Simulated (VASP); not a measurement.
# GaSe (R3m) in VASP: a series of runs, part 2 of 2

VASP 6.6.1. Earlier steps stand in the parts before.

### Step 3. G0W0 quasiparticle levels, PBE

Input file POSCAR:

```
GaSe
1.0
    1.8870902652      1.0895120726      8.7046986292
   -1.8870902652      1.0895120726      8.7046986292
    0.0000000000     -2.1790241452      8.7046986292
Se Ga
2 2
Direct
    0.5759746700      0.5759746700      0.5759746700
    0.7576723700      0.7576723700      0.7576723700
    0.9535395200      0.9535395200      0.9535395200
    0.0468134400      0.0468134400      0.0468134400
```

Input file INCAR.step1:

```
SYSTEM = GaSe
PREC = Accurate ; ENCUT = 450
EDIFF = 1E-8 ; ISMEAR = 0
SIGMA = 0.01 ; LREAL = .False.
LASPH = .True. ; NELM = 80
ALGO = Normal ; LWAVE = .True.
LCHARG = .False. ; GGA = PE
```

Input file INCAR.step2:

```
SYSTEM = GaSe
PREC = Accurate ; ENCUT = 450
EDIFF = 1E-8 ; ISMEAR = 0
SIGMA = 0.01 ; LREAL = .False.
LASPH = .True. ; NELM = 1
ALGO = Exact ; LWAVE = .True.
LCHARG = .False. ; GGA = PE
NBANDS = 55 ; LOPTICS = .True.
ISTART = 1
```

Input file INCAR.step3:

```
SYSTEM = GaSe
PREC = Accurate ; ENCUT = 450
EDIFF = 1E-8 ; ISMEAR = 0
SIGMA = 0.01 ; LREAL = .False.
LASPH = .True. ; ALGO = EVGW0
LWAVE = .False. ; LCHARG = .False.
GGA = PE ; NELMGW = 1
NBANDS = 55 ; ENCUTGW = 100
NOMEGA = 50 ; PRECFOCK = Fast
ISTART = 1 ; NBANDSGW = 27
```

Input file KPOINTS:

```
Automatic mesh
0
Gamma
  4 4 4
  0 0 0
```

Potentials or basis: VASP PAW PBE potentials, release 64 (Se_GW, Ga_d_GW).

On the command line:

```console
$ cat potpaw_PBE.64/Se_GW/POTCAR potpaw_PBE.64/Ga_d_GW/POTCAR > POTCAR
$ cp INCAR.step1 INCAR
$ mpirun -np 1 vasp_std > vasp.out
$ cp INCAR.step2 INCAR
$ mpirun -np 1 vasp_std > vasp.out
$ cp INCAR.step3 INCAR
$ mpirun -np 1 vasp_std > vasp.out
```

OUTCAR:

```text
SYSTEM = GaSe
   PREC = Accurate
   ENCUT = 450
   EDIFF = 1E-8
   ISMEAR = 0
   LREAL = .False.
   LASPH = .True.
   GGA = PE
   NELMGW = 1
   ENCUTGW = 100
   PRECFOCK = Fast
   ISTART = 1

 ion  position               nearest neighbor table
   1  0.576  0.576  0.576-   3 2.47   3 2.47   3 2.47
   2  0.758  0.758  0.758-   4 2.47   4 2.47   4 2.47
   3  0.954  0.954  0.954-   4 2.44   1 2.47   1 2.47   1 2.47
   4  0.047  0.047  0.047-   3 2.44   2 2.47   2 2.47   2 2.47

  LATTYP: Found a trigonal (rhomboedric) cell.
 ALAT       =     8.9732895000
 COS(alpha) =     0.9115471185

  Lattice vectors:

 A1 = (   1.8870902652,   1.0895120726,   8.7046986292)
 A2 = (  -1.8870902652,   1.0895120726,   8.7046986292)
 A3 = (   0.0000000000,  -2.1790241452,   8.7046986292)

Analysis of symmetry for initial positions (statically):
=====================================================================
 Subroutine PRICEL returns:
 Original cell was already a primitive cell.

 Routine SETGRP: Setting up the symmetry group for a
 trigonal (rhombohedral) supercell.

 Subroutine GETGRP returns: Found  6 space group operations
 (whereof  6 operations were pure point group operations)
 out of a pool of 12 trial point group operations.

The static configuration has the point symmetry C_3v.

Analysis of symmetry for dynamics (positions and initial velocities):
=====================================================================
 Subroutine PRICEL returns:
 Original cell was already a primitive cell.

 Routine SETGRP: Setting up the symmetry group for a
 trigonal (rhombohedral) supercell.

 Subroutine GETGRP returns: Found  6 space group operations
 (whereof  6 operations were pure point group operations)
 out of a pool of 12 trial point group operations.

The dynamic configuration has the point symmetry C_3v.

 Subroutine INISYM returns: Found  6 space group operations
 (whereof  6 operations are pure point group operations),
 and found     1 'primitive' translations

----------------------------------------------------------------------------------------

                                     Primitive cell

  volume of cell :     107.3816

  direct lattice vectors                    reciprocal lattice vectors
     1.887090265  1.089512073  8.704698629     0.264958179  0.152973676  0.038293495
    -1.887090265  1.089512073  8.704698629    -0.264958179  0.152973676  0.038293495
     0.000000000 -2.179024145  8.704698629     0.000000000 -0.305947352  0.038293495

  length of vectors
     8.973289500  8.973289500  8.973289500     0.308334516  0.308334516  0.308334516

  position of ions in fractional coordinates (direct lattice)
     0.575974670  0.575974670  0.575974670
     0.757672370  0.757672370  0.757672370
     0.953539520  0.953539520  0.953539520
     0.046813440  0.046813440  0.046813440

  ion indices of the primitive-cell ions
   primitive index   ion index
                 1           1
                 2           2
                 3           3
                 4           4

----------------------------------------------------------------------------------------

 KPOINTS: Automatic mesh

Automatic generation of k-mesh.
 Grid dimensions read from file:
 generate k-points for:    4    4    4

 Generating k-lattice:

  Cartesian coordinates                     Fractional coordinates (reciprocal lattice)
     0.066239545  0.038243419  0.009573374     0.250000000  0.000000000  0.000000000
    -0.066239545  0.038243419  0.009573374     0.000000000  0.250000000  0.000000000
     0.000000000 -0.076486838  0.009573374     0.000000000  0.000000000  0.250000000

  Length of vectors
     0.077083629  0.077083629  0.077083629

  Shift w.r.t. Gamma in fractional coordinates (k-lattice)
     0.000000000  0.000000000  0.000000000

 Subroutine IBZKPT returns following result:
 ===========================================

 Found     13 irreducible k-points:

 Following reciprocal coordinates:
            Coordinates               Weight
  0.000000  0.000000  0.000000      1.000000
  0.250000  0.000000  0.000000      6.000000
  0.500000  0.000000  0.000000      3.000000
  0.250000  0.250000  0.000000      6.000000
  0.500000  0.250000  0.000000     12.000000
 -0.250000  0.250000  0.000000      6.000000
  0.500000  0.500000  0.000000      3.000000
  0.250000  0.250000  0.250000      2.000000
  0.500000  0.250000  0.250000      6.000000
 -0.250000  0.250000  0.250000      6.000000
  0.500000  0.500000  0.250000      6.000000
 -0.250000  0.500000  0.250000      6.000000
  0.500000  0.500000  0.500000      1.000000
   k-points           NKPTS =     13   k-points in BZ     NKDIM =     64   number of bands    NBANDS=     55
   number of dos      NEDOS =    301   number of ions     NIONS =      4
   total plane-waves  NPLWV = 262144
   dimension x,y,z NGX =    64 NGY =   64 NGZ =   64
   dimension x,y,z NGXF=   128 NGYF=  128 NGZF=  128
   ions per type =               2   2
   NGX,Y,Z   is equivalent  to a cutoff of  11.86, 11.86, 11.86 a.u.
   NGXF,Y,Z  is equivalent  to a cutoff of  23.71, 23.71, 23.71 a.u.
 SYSTEM =  GaSe
   PREC   = accura    normal or accurate (medium, high low for compatibility)
   ISTART =      1    job   : 0-new  1-cont  2-samecut
   ICHARG =      0    charge: 1-file 2-atom 10-const
   ISPIN  =      1    spin polarized calculation?
   LNONCOLLINEAR =      F non collinear calculations
   LSORBIT =      F    spin-orbit coupling
   LASPH  =      T    aspherical Exc in radial PAW
   ENCUT  =  450.0 eV  33.07 Ry    5.75 a.u.  15.52 15.52 15.52*2*pi/ulx,y,z
   NELM   =     60;   NELMIN=  2; NELMDL=  0     # of ELM steps
   EDIFF  = 0.1E-07   stopping-criterion for ELM
   LREAL  =      F    real-space projection
   EDIFFG = 0.1E-06   stopping-criterion for IOM
   NSW    =      0    number of steps for IOM
   IBRION =     -1    ionic relax: 0-MD 1-quasi-New 2-CG
   NFREE  =      0    steps in history (QN), initial steepest desc. (CG)
   ISIF   =      0    stress and relaxation
   ISYM   =      3    0-nonsym 1-usesym 2-fastsym
   POTIM  = 0.5000    time-step for ionic-motion
   TEBEG  =    0.0;   TEEND  =   0.0 temperature during run
   PSTRESS=    0.0 pullay stress
   NELECT =      38.0000    total number of electrons
   NUPDOWN=      -1.0000    fix difference up-down
   EMIN   =  10.00;   EMAX   =-10.00  energy-range for DOS
   EFERMI =   0.00;   METHOD = LEGACY
   ISMEAR =     0;   SIGMA  =   0.01  broadening in eV -4-tet -1-fermi 0-gaus
   EFERMI_NEDOS =   21; number of points for ismear=-14 and -15
   IALGO  =     38    algorithm
   IMIX   =      4    mixing-type and parameters
     AMIX     =   0.40;   BMIX     =  1.00
     AMIX_MAG =   1.60;   BMIX_MAG =  1.00
  volume/ion in A,a.u.               =      26.85       181.16
  Fermi-wavevector in a.u.,A,eV,Ry     =   1.157958  2.188223 18.243598  1.340867
  Thomas-Fermi vector in A             =   2.294565
   LORBIT       =      0    0 simple, 1 ext, 2 COOP (PROOUT), +10 PAW based schemes
   GGA     = PE    functional components
   LHFCALC =     T    Hartree Fock is set to
   PRECFOCK=fast      Normal, Fast or Accurate (Low or Medium for compatibility)
   ENCUT4O =  -1.0   cutoff for four orbital integrals eV
   NKREDX  =     1    reduce k-point grid by
   NKREDY  =     1    reduce k-point grid by
   NKREDZ  =     1    reduce k-point grid by
   AEXX    =    1.0000 exact exchange contribution
   HFSCREEN=    0.0000 screening length (either q_TF or 0.3 A-1)
   HFSCREENC=   0.0000 screening length for correlation (either q_TF or 0.3 A-1)
   ENCUTFOCK=  -1.0 apply spherical cutoff to Coloumb kernel
   IVDW    =     0    specifies the selected vdW correction
   LEPSILON=     F    determine dielectric tensor
   LRPA    =     F    only Hartree local field effects (RPA)
   LRPAFORCE           =     F    calculate RPA forces
   ENCUTGW             = 100.0    cutoff for response function in eV
   ENCUTGWSOFT         =  80.0    soft cutoff for Coulomb kernel in GW response function in eV
   ENCUTLF             =  -1.0    cutoff for local field effects
   NELMGW              =     1    number of iterations in solving QP/BSE equation
   NELMHF              =     1    number of iterations in the inner HF iteration
   NKREDLFX            =     1    NKREDLFY  =   1   NKREDLFZ  =   1
 non-spin polarized calculation
 Gauss-broadening in eV      SIGMA  =   0.01
  energy-cutoff  :      450.00
  volume of cell :      107.38
 maximum number of plane-waves:      2376
 NGX is ok and might be reduce to    64
  NGX = 36; NGY = 36; NGZ = 36
   NGX = 31   NGY = 31   NGZ = 31
 maximum number of plane-waves:       254
 NGX is ok and might be reduce to    30

 QP shifts <psi_nk| G(iteration)W_0 |psi_nk>: iteration 1
 for sc-GW calculations column KS-energies equals QP-energies in previous step
 and V_xc(KS)=  KS-energies - (<T + V_ion + V_H > + <T+V_H+V_ion>^1  + <V_x>^1)

 k-point   1 :       0.0000    0.0000    0.0000
  band No.  KS-energies  QP-energies   sigma(KS)   V_xc(KS)     V^pw_x(r,r')   Z            occupation Imag(sigma)

      1     -12.5811     -15.8189     -26.2284     -21.4248     -34.6491       0.6740       2.0000       0.2491
      2     -12.4532     -15.8081     -26.6392     -21.6867     -35.0480       0.6774       2.0000       0.2414
      3     -12.4532     -15.8081     -26.6392     -21.6867     -35.0480       0.6774       2.0000       0.2414
      4     -12.3907     -15.7788     -26.7477     -21.7555     -35.1155       0.6787       2.0000       0.2103
      5     -12.3907     -15.7788     -26.7477     -21.7555     -35.1155       0.6787       2.0000       0.2103
      6     -12.3907     -15.7788     -26.7477     -21.7555     -35.1155       0.6787       2.0000       0.2103
[... 19 lines left out ...]
     26       8.9046       9.4044      -7.0311      -7.6643      -3.7053       0.7894       0.0000      -0.1223
     27       9.1483      10.2962      -8.7972     -10.2884      -5.2610       0.7698       0.0000      -0.1667
[... 345 lines left out ...]
      1     -12.5810     -15.8366     -26.2370     -21.4307     -34.6580       0.6774       2.0000       0.2484
      2     -12.4532     -15.8242     -26.6388     -21.6867     -35.0474       0.6807       2.0000       0.2413
      3     -12.4532     -15.8242     -26.6388     -21.6867     -35.0474       0.6807       2.0000       0.2413
      4     -12.3907     -15.7965     -26.7473     -21.7555     -35.1151       0.6823       2.0000       0.2104
      5     -12.3907     -15.7965     -26.7473     -21.7555     -35.1151       0.6823       2.0000       0.2104
      6     -12.3907     -15.7965     -26.7473     -21.7555     -35.1151       0.6823       2.0000       0.2104
[... 19 lines left out ...]
     26       8.3313       9.0470      -7.4586      -8.3694      -4.0921       0.7858       0.0000      -0.1119
     27      10.3065      11.2246      -8.0797      -9.2828      -4.3208       0.7631       0.0000      -0.2280
```

It took 29 min on 1 thread of Intel Xeon 6975P-C (Granite Rapids), shared host; peak memory 1.8 GiB.

What came out:

```yaml
Band_gap_on_the_k_mesh_mean-field_level: 1.32 eV, direct
Quasiparticle_gap: 2.38 eV
Least_direct_quasiparticle_gap: 2.38 eV
```

Caveat: the k mesh is coarse (spacing up to 0.48 Å⁻¹), so the values aren't converged; bands, screening cutoff and mesh are small and nothing is extrapolated, so the quasiparticle values aren't converged. A k mesh can miss the band edges.

### Step 4. G0W0 quasiparticle levels, LDA

POSCAR is that of step 3.

INCAR.step1: that of step 3 with these lines changed.

```diff
@@ -6,2 +6,2 @@
 ALGO = Normal ; LWAVE = .True.
-LCHARG = .False. ; GGA = PE
+LCHARG = .False. ; GGA = CA
```

INCAR.step2: that of step 3 with these lines changed.

```diff
@@ -6,4 +6,4 @@
 ALGO = Exact ; LWAVE = .True.
-LCHARG = .False. ; GGA = PE
-NBANDS = 55 ; LOPTICS = .True.
+LCHARG = .False. ; GGA = CA
+NBANDS = 161 ; LOPTICS = .True.
 ISTART = 1
```

INCAR.step3: that of step 3 with these lines changed.

```diff
@@ -6,4 +6,4 @@
 LWAVE = .False. ; LCHARG = .False.
-GGA = PE ; NELMGW = 1
-NBANDS = 55 ; ENCUTGW = 100
+GGA = CA ; NELMGW = 1
+NBANDS = 161 ; ENCUTGW = 70
 NOMEGA = 50 ; PRECFOCK = Fast
```

KPOINTS is that of step 3.

Potentials or basis: VASP PAW LDA potentials, release 64 (Se_GW, Ga_d_GW).

On the command line:

```console
$ cat potpaw_LDA.64/Se_GW/POTCAR potpaw_LDA.64/Ga_d_GW/POTCAR > POTCAR
$ cp INCAR.step1 INCAR
$ mpirun -np 1 vasp_std > vasp.out
$ cp INCAR.step2 INCAR
$ mpirun -np 1 vasp_std > vasp.out
$ cp INCAR.step3 INCAR
$ mpirun -np 1 vasp_std > vasp.out
```

OUTCAR:

```text
SYSTEM = GaSe
   PREC = Accurate
   ENCUT = 450
   EDIFF = 1E-8
   ISMEAR = 0
   LREAL = .False.
   LASPH = .True.
   GGA = CA
   NELMGW = 1
   ENCUTGW = 70
   PRECFOCK = Fast
   ISTART = 1

 ion  position               nearest neighbor table
   1  0.576  0.576  0.576-   3 2.47   3 2.47   3 2.47
   2  0.758  0.758  0.758-   4 2.47   4 2.47   4 2.47
   3  0.954  0.954  0.954-   4 2.44   1 2.47   1 2.47   1 2.47
   4  0.047  0.047  0.047-   3 2.44   2 2.47   2 2.47   2 2.47

  LATTYP: Found a trigonal (rhomboedric) cell.
 ALAT       =     8.9732895000
 COS(alpha) =     0.9115471185

  Lattice vectors:

[... 158 lines left out ...]
   IVDW    =     0    specifies the selected vdW correction
   LEPSILON=     F    determine dielectric tensor
   LRPA    =     F    only Hartree local field effects (RPA)
   LRPAFORCE           =     F    calculate RPA forces
   ENCUTGW             =  70.0    cutoff for response function in eV
   ENCUTGWSOFT         =  56.0    soft cutoff for Coulomb kernel in GW response function in eV
   ENCUTLF             =  -1.0    cutoff for local field effects
   NELMGW              =     1    number of iterations in solving QP/BSE equation
   NELMHF              =     1    number of iterations in the inner HF iteration
   NKREDLFX            =     1    NKREDLFY  =   1   NKREDLFZ  =   1
 non-spin polarized calculation
 Gauss-broadening in eV      SIGMA  =   0.01
  energy-cutoff  :      450.00
  volume of cell :      107.38
 maximum number of plane-waves:      2376
 NGX is ok and might be reduce to    64
  NGX = 36; NGY = 36; NGZ = 36
   NGX = 31   NGY = 31   NGZ = 31
 maximum number of plane-waves:       156
 NGX is ok and might be reduce to    28

 QP shifts <psi_nk| G(iteration)W_0 |psi_nk>: iteration 1
 for sc-GW calculations column KS-energies equals QP-energies in previous step
 and V_xc(KS)=  KS-energies - (<T + V_ion + V_H > + <T+V_H+V_ion>^1  + <V_x>^1)

 k-point   1 :       0.0000    0.0000    0.0000
  band No.  KS-energies  QP-energies   sigma(KS)   V_xc(KS)     V^pw_x(r,r')   Z            occupation Imag(sigma)

      1     -12.8448     -15.9339     -26.1603     -21.6105     -34.6637       0.6789       2.0000       0.2280
      2     -12.7149     -15.9063     -26.5177     -21.8400     -35.0221       0.6822       2.0000       0.2279
      3     -12.7149     -15.9063     -26.5177     -21.8400     -35.0221       0.6822       2.0000       0.2279
      4     -12.6518     -15.8660     -26.6130     -21.9054     -35.0862       0.6828       2.0000       0.2004
      5     -12.6518     -15.8660     -26.6130     -21.9054     -35.0862       0.6828       2.0000       0.2004
      6     -12.6518     -15.8660     -26.6130     -21.9054     -35.0862       0.6828       2.0000       0.2004
[... 391 lines left out ...]
     26       8.0422       8.5231      -8.0738      -8.6930      -4.0339       0.7765       0.0000      -0.1144
     27       9.9104      10.6713      -8.9726      -9.9853      -4.4866       0.7514       0.0000      -0.2220
```

OUTCAR.step2:

```text
SYSTEM = GaSe
   PREC = Accurate
   ENCUT = 450
   EDIFF = 1E-8
[... 995 lines left out ...]
  --------------------------------------------------------------------------------------------------------------
     0.00000    12.06277    12.06277     8.75481    -0.00000    -0.00000     0.00000
     0.95385    12.98477    12.98477    11.27977    -0.00000    -0.00000     0.00000
     1.90769    19.31249    19.31249     8.35070    -0.00000    -0.00000     0.00000
     2.86154     9.70156     9.70156     8.93076    -0.00000     0.00000    -0.00000
     3.81539    27.75443    27.75443     7.69192    -0.00000     0.00000     0.00000
     4.76923    -4.05693    -4.05693     2.92227     0.00000    -0.00000     0.00000
[... 92 lines left out ...]
    93.47699     0.95453     0.95453     0.95780     0.00000     0.00000    -0.00000
    94.43084     0.95569     0.95569     0.95889     0.00000     0.00000    -0.00000
```

It took 53 min on 1 thread of Intel Xeon 6975P-C (Granite Rapids), shared host; peak memory 1.8 GiB.

Results:

- Band gap on the k mesh, mean-field level: 1.11 eV, direct
- Quasiparticle gap: 2.22 eV
- Least direct quasiparticle gap: 2.22 eV

Caveat: the k mesh is coarse (spacing up to 0.48 Å⁻¹), so the values aren't converged; bands, screening cutoff and mesh are small and nothing is extrapolated, so the quasiparticle values aren't converged.
